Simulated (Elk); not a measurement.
Crystal: CdAs2.

```
Cd As
1.0
    -4.01906    4.01906    2.36282
     4.01906   -4.01906    2.36282
     4.01906    4.01906   -2.36282
Cd As
2 4
Direct
  0.00000 0.00000 0.00000
  0.75000 0.25000 0.50000
  0.43671 0.62500 0.31171
  0.87500 0.68671 0.31171
  0.31329 0.12500 0.68829
  0.37500 0.56329 0.68829
```

The cell is a database's computed one.

Base run:

- Program: Elk 11.2.3 (patched build)
- Functional: PBEsol
- Potentials or basis: APW+lo
- rgkmax: 8
- k mesh: 7 × 7 × 7
- Occupations: fermi-dirac, width 0.05 eV
- Spin: no spin polarisation

Its results: band gap on the k mesh 0.23 eV, indirect (least direct gap 1.04 eV); largest force 0.124 eV/Å.

Question: The run is repeated on the same cell with these changes: functional from PBEsol to LDA. What comes out?

Answer: Band gap on the k mesh 0.16 eV, indirect (least direct gap 0.96 eV); largest force 0.019 eV/Å.

Caveats: some core charge leaks from the spheres; forces at this basis size can be off by some per cent (some runs).

A k mesh can miss the band edges.

Wall-clock times with 6 atoms in the input: PBEsol band structure, 3.4 min; LDA band structure, 3.6 min. They ran on 8 threads of Arm Neoverse V2. Launch command: `OMP_NUM_THREADS=8 elk`. The times give a sense of scale, and aren't a controlled comparison. The hosts were shared with other jobs, which can slow a run.
